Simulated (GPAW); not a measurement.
A run of GPAW 26.7.0 is set up as follows.

The input run.py:

```python
from ase import Atoms
from ase.filters import FrechetCellFilter
from ase.io import write
from ase.optimize import BFGS
from ase.units import GPa
from gpaw import GPAW, PW, setup_paths

setup_paths.insert(0, '.')

atoms = Atoms(['Cu'],
              cell=[[0.0, 1.8075, 1.8075],
                    [1.8075, 0.0, 1.8075],
                    [1.8075, 1.8075, 0.0]],
              scaled_positions=[[0.0, 0.0, 0.0]],
              pbc=True)

calc = GPAW(mode=PW(600),
            xc='PBEsol',
            kpts={'size': (13, 13, 13), 'gamma': True},
            occupations={'name': 'fermi-dirac', 'width': 0.05},
            nbands=14,
            convergence={'density': 1e-05, 'forces': 0.0001},
            maxiter=150,
            txt='gpaw.txt')
atoms.calc = calc
opt = BFGS(FrechetCellFilter(atoms, scalar_pressure=30 * GPa), trajectory='relax.traj', logfile='-')
done = opt.run(fmax=0.02, steps=60)
calc.write('gs.gpw')
write('result.traj', atoms)
print('Converged:', done)
print('Cell:', atoms.cell.cellpar().round(4))
print('Volume:', round(atoms.get_volume(), 4))
print(atoms.get_scaled_positions().round(5))
```

Potentials or basis: PAW data sets generated in the run's folder for this functional, pw.

The run is started by

```sh
$ gpaw-setup -f PBEsol Cu
$ OMP_NUM_THREADS=1 python run.py
```

Question: Predict the space group after relaxing (to 0.05 Å).

Answer: Fm-3m (No. 225).

Question: Predict the relaxed cell.

Answer: a = 2.422 Å, b = 2.422 Å, c = 2.422 Å, α = 60.00°, β = 60.00°, γ = 60.00°.

Question: Estimate the relaxed volume.

Answer: 10.05 Å³/atom.

Step by step:
| step | energy change (eV) | largest force (eV/Å) | pressure (GPa) | volume (Å³) |
| --- | --- | --- | --- | --- |
| 1 | 0.0000 | 0.0000 | -4.74 | 11.81 |
| 2 | 0.0356 | 0.0000 | 15.76 | 10.58 |
| 3 | 0.1351 | 0.0000 | 33.48 | 9.93 |
| 4 | 0.1114 | 0.0000 | 29.78 | 10.05 |

Caveat: with this Cu data set, volumes or pressures lay over 1.5 % or 2 GPa off other programs in two to four cells of ten; the real-space grid changes only in steps as the cell moves.

Time and hardware: the PBEsol cell relaxation behind this needed 41 s of wall time on one thread of Arm Neoverse V1. The host was shared with other jobs.
